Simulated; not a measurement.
Set up this calculation, as the native input.

- Task: band structure
- Functional: r2SCAN
- Potentials or basis: all-electron LAPW, scalar-relativistic
- Cutoff: 163 eV (chosen from the basis error)
- Basis error allowed: 0.001 eV/atom
- k mesh: 7 × 7 × 7
- Occupations: fermi-dirac, width 0.05 eV
- Spin: no spin polarisation

Crystal: LaSb.

```
La Sb
1.0
     0.00000    3.24500    3.24500
     3.24500    0.00000    3.24500
     3.24500    3.24500    0.00000
La Sb
1 1
Direct
  0.00000 0.00000 0.00000
  0.50000 0.50000 0.50000
```

One way to write it, as run:

input.yaml

```yaml
crystal:
  lattice:
    - [0.0, 3.245, 3.245]
    - [3.245, 0.0, 3.245]
    - [3.245, 3.245, 0.0]
  atoms:
    - { symbol: La, position: [0.0, 0.0, 0.0] }
    - { symbol: Sb, position: [0.5, 0.5, 0.5] }
kpoints:
  mp_grid: { grid: [7, 7, 7] }
  band_path:
    path:
      - [0.0, 0.0, 0.0]
      - [0.5, 0.0, 0.5]
      - [0.5, 0.25, 0.75]
      - [0.375, 0.375, 0.75]
      - [0.0, 0.0, 0.0]
      - [0.5, 0.5, 0.5]
      - [0.625, 0.25, 0.625]
      - [0.5, 0.25, 0.75]
    npoints: 8
scf:
  occupations: { method: fermi_dirac, width: 0.05 }
hamiltonian:
  xc: r2scan
  pseudopotentials: { kind: all_electron, lapw: { basis_error: 0.001 } }
output:
  forces: true
  stress: true
  eigenvalues: true
```

Potentials or basis: all-electron LAPW, scalar-relativistic.

Launch:

```sh
$ dft run input.yaml --threads 2 --pin off --max-ram 6144MiB --backend cpu --events-out ev --progress --plain --runs-dir out
```

It gave:

```json
{"Pressure": "2.0 GPa", "Band gap along the path": "none (metal or under the smearing width)"}
```

Caveat: spin-orbit coupling is left out, which moves the levels of the heavy elements.

Wall time 2.6 s on 2 threads of AMD EPYC 9R45 96-Core Processor (Zen 5), with other jobs on the host, peak memory 0.41 GiB.
